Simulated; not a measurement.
Runs of the program on FeI2. Symmetry: P-3m1, No. 164, trigonal system. Conventional cell: a = 4.040 Å, b = 4.040 Å, c = 6.750 Å, α = 90.00°, β = 90.00°, γ = 120.00°. I (site symmetry 3m) is surrounded by 3 Fe at 2.88 Å. Around Fe (site symmetry -3m) lie 6 I at 2.88 Å.

```csv
task,level,cell,smearing,points for each segment of the path,gap on the mesh (eV),pressure (GPa),moment (μB),relaxed volume (Å³/atom),largest force (eV/Å)
single point,PBE,as given,gaussian 0.011 eV,-,none,-1.2,4.00,-,0.59
relaxation of cell and atoms,PBE,relaxed,fermi-dirac 0.05 eV,-,none,0.0,4.00,36.31,0.01
relaxation of cell and atoms,PBE+D3(BJ),relaxed,fermi-dirac 0.05 eV,-,none,0.0,4.00,30.30,-
band structure,PBE,as given,fermi-dirac 0.05 eV,14,none,-1.2,4.00,-,(a)
```

Alike in all rows: potentials or basis built-in PAW; spin collinear, ferromagnetic start; k mesh 8 × 8 × 4; cutoff (eV) 420.

Q: Fill in the values left out.

A: (a) 0.58.

Caveats: semilocal functionals often make such compounds metallic where correlation or magnetic order opens a gap, which also shifts bond lengths; this functional lacks dispersion, which binds the layers, so the pressure and a relaxed spacing across them are unreliable (some runs); the cell's inner coordinates are idealised or old, which leaves forces on the atoms (some runs); the plane-wave basis is chosen anew once the cell has moved, so the energies of steps on either side of that aren't comparable (some runs); the volume moved by +14 % from the deposited cell, more than functionals usually miss (some runs); spin-orbit coupling is left out, which moves the levels of the heavy elements (some runs).

A k mesh can miss the band edges, and the runs leave out spin-orbit coupling on I.

A gap of «none» marks a metal or a gap under the smearing width.

Wall times with 3 atoms in the input: PBE single point, 17 s on 2 threads; PBE band structure, 33 s on 2 threads; PBE cell relaxation, 45 s on 2 threads; PBE+D3(BJ) cell relaxation, 2.6 min on one thread. They ran on various Intel Xeon processors. Launch command of the longest: `dft run input.yaml --threads 1 --pin off --max-ram 3584MiB --backend cpu --events-out ev --progress --plain --runs-dir out`. This isn't a like-for-like benchmark. The hosts were shared, and the program was a development build.
